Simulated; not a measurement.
BaMn₂Bi₂: experiment and calculation

**What was measured.**

“Crystals, magnetic and electronic properties of a new ThCr2Si2-type BaMn2Bi2 and K-doped compositions”, 2013, arxiv:1303.2695 reports, for a powder of BaMn2Bi2 at 300 K: lattice constant a 4.4902 ± 0.0003 Å.

From “Magnetic structure and spin excitations in BaMn2Bi2”, 2013, arxiv:1310.7317, for a bulk crystal of BaMn2Bi2: lattice constant c 14.687 ± 0.001 Å.

The results are compared with them further down.

These are results of an electronic-structure code, DFT PBE, scalar-relativistic, plane waves, PAW, not measurements.

Cutoff 420 eV; k points 12×12×12 on the computed 5-atom cell (Γ-centred); Gaussian smearing, width 0.01 eV; collinear spin from starting moments 0 -4.28 4.28 0 0 μB.

Relaxed structure, symmetry kept:

Space group I4/mmm (No. 139). a = 4.480 Å, b = 4.480 Å, c = 14.551 Å, α = 90.00°, β = 90.00°, γ = 90.00°
| atom | site | symmetry | x | y | z |
| --- | --- | --- | --- | --- | --- |
| Ba | 2a | 4/mmm | 0.0000 | 0.0000 | 0.0000 |
| Mn | 4d | -4m2 | 0.5000 | 0.0000 | 0.2500 |
| Bi | 4e | 4mm | 0.0000 | 0.0000 | 0.3667 |

- Space group: I4/mmm (No. 139)
- Volume per atom: 197.1 bohr³
- Formation energy from the elements' standard states (uncorrected): -0.199 eV/atom
- Kohn–Sham band gap: 0.17 eV
- Löwdin character of the top 1 eV of the valence band: Bi 6p 49 %, Mn 3d 41 %, unprojected 7 %
- Löwdin character of the lowest 1 eV of the conduction band: Mn 3d 71 %, unprojected 18 % (semilocal functionals without a Hubbard U place empty 3d levels too low)
- Bader charges (e): Ba (1 in the cell) 1.26, Mn (2 in the cell) 0.44, Bi (2 in the cell) -1.07
- Total moment: 0.00 μB per cell
- Site moments (μB; atoms counted from 1 over the whole cell): Mn (atom 2) -3.89, Mn (atom 3) 3.89

Spin-orbit coupling is left out, which matters for the bands of heavy elements.

Only this magnetic start was tried.

Against the measured lattice constant a of BaMn2Bi2, 4.4902 Å (300 K; powder; the paper above), the calculated 4.480 Å is off by -0.2 %. Against the measured lattice constant c of BaMn2Bi2, 14.687 Å (quoted in the paper above), the calculated 14.551 Å is off by -0.9 %. The calculation is for 0 K without zero-point motion.

Cost: 1 run of about 23 core-minutes, on Arm Neoverse V1 (shared hosts).